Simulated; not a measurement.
**Be5Au: properties at the relaxed cell**

An exercise on one series of results from a longer session: the logs are not shown, and one member is left open.

Method: DFT PBEsol, scalar-relativistic, plane waves, PAW.

1 further run of the same task is left out (set aside as unsound or not needed).

**Starting point**

Symmetry: F-43m, No. 216, cubic system. Conventional cell: a = 6.072 Å, b = 6.072 Å, c = 6.072 Å, α = 90.00°, β = 90.00°, γ = 90.00°. Around Be (site symmetry 3m) lie 9 Be at 2.14 to 2.52 Å and 3 Au at 2.52 Å. Be (site symmetry -43m) is surrounded by 12 Be at 2.52 Å and 4 Au at 2.63 Å. Au (site symmetry -43m) is surrounded by 16 Be at 2.52 to 2.63 Å.

Structure file:

```cif
data_structure
_symmetry_space_group_name_H-M 'P 1'
_symmetry_Int_Tables_number 1
_cell_length_a 4.2937
_cell_length_b 4.2937
_cell_length_c 4.2937
_cell_angle_alpha 60.000
_cell_angle_beta 60.000
_cell_angle_gamma 60.000
_cell_volume 55.97
loop_
_atom_site_label
_atom_site_type_symbol
_atom_site_fract_x
_atom_site_fract_y
_atom_site_fract_z
_atom_site_occupancy
Be1 Be 0.62475 0.62475 0.62475 1
Be2 Be 0.12575 0.62475 0.62475 1
Be3 Be 0.62475 0.62475 0.12575 1
Be4 Be 0.62475 0.12575 0.62475 1
Be5 Be 0.25000 0.25000 0.25000 1
Au1 Au 0.00000 0.00000 0.00000 1
```

It is the result of an earlier relaxation at this level (volume 9.33 Å³/atom; gap on the mesh: none (metal)).

Set-up of the first run:

File input.yaml:

```yaml
crystal:
  lattice:
    - [0.0, 3.0360849157, 3.0360849157]
    - [3.0360849157, 0.0, 3.0360849157]
    - [3.0360849157, 3.0360849157, 0.0]
  atoms:
    - { symbol: Be, position: [0.6247488924, 0.6247488924, 0.6247488924] }
    - { symbol: Be, position: [0.1257533228, 0.6247488924, 0.6247488924] }
    - { symbol: Be, position: [0.6247488924, 0.6247488924, 0.1257533228] }
    - { symbol: Be, position: [0.6247488924, 0.1257533228, 0.6247488924] }
    - { symbol: Be, position: [0.25, 0.25, 0.25] }
    - { symbol: Au, position: [0.0, 0.0, 0.0] }
basis:
  ecutwfc: 420
kpoints:
  mp_grid: { grid: [10, 10, 10] }
  band_path:
    path:
      - [[0.0, 0.0, 0.0], [-0.5, -0.5, 0.0], [-0.375, -0.375, 0.25]]
      - [[-0.375, 0.0, 0.375], [0.0, 0.0, 0.0], [0.0, 0.0, 0.5], [-0.5, -0.25, 0.25], [-0.5, -0.5, 0.0]]
    npoints: 14
hamiltonian:
  xc: pbesol
scf:
  occupations: { method: gaussian, width: 0.1 }
  n_extra_bands: 15
output:
  forces: true
  stress: true
  eigenvalues: true
  populations: true
  dos: { projected: true, de: 0.02, nscf_kmesh: { grid: [15, 15, 15] } }
  bader: true
```

Started as:

```
$ dft run input.yaml --threads 1 --pin off --max-ram 2560MiB --backend cpu --events-out ev --progress --plain --runs-dir out
```

Among the steps run: Electronic structure at the relaxed geometry; Back to the database's cell; The listed cell with its atoms relaxed; Volume × 0.97; Point at V/V0 = 1.03; The cell scaled to 0.94 of its volume; The cell scaled to 1.06 of its volume; Point at V/V0 = 0.91; Volume × 1.10; Volume × 0.88.

One table of the session follows, with a row left open; its other results are not shown here.

It belongs to the step «Energy against volume». 

| volume (Å³/atom) | energy above the lowest point (meV/atom) | pressure (GPa) |
| --- | --- | --- |
| 8.209 | 75.3 | 23.92 |
| 8.489 | 40.2 | 16.54 |
| 8.769 | ? | ? |
| 9.049 | 4.0 | 4.72 |
| 9.329 | 0.0 | 0.01 |
| 9.609 | 3.6 | -4.06 |
| 9.888 | 13.9 | -7.57 |
| 10.262 | 36.2 | -11.52 |

Q: Estimate the row for volume (Å³/atom) = 8.769 from the others.

Worked estimate for «energy above the lowest point (meV/atom)». A straight line through the neighbours (8.489, 40.2) and (9.049, 4.0) gives 40.2 + (4.0 − 40.2) × (8.769 − 8.489) / (9.049 − 8.489) = 22.1; a parabola fitted to 4 rows on both sides gives 16.9.

As computed: energy above the lowest point (meV/atom): 17.0; pressure (GPa): 10.19. In «energy above the lowest point (meV/atom)» the line misses by +5.1 and the parabola by -0.1.

To keep in mind: Warnings in the runs' records: stress scf threshold loose.

Wall time of the runs with 6 atoms in the input, where recorded: PBEsol relaxation (8 runs), 11 to 17 s each on one thread of Arm Neoverse V1; PBEsol cell relaxation, 20 s on one thread of Arm Neoverse V2; PBEsol single point (2 runs), 6.7 s to 2.2 min each on one thread of Arm Neoverse V1. This isn't a like-for-like benchmark. The hosts were shared with other jobs. The program was a development build.
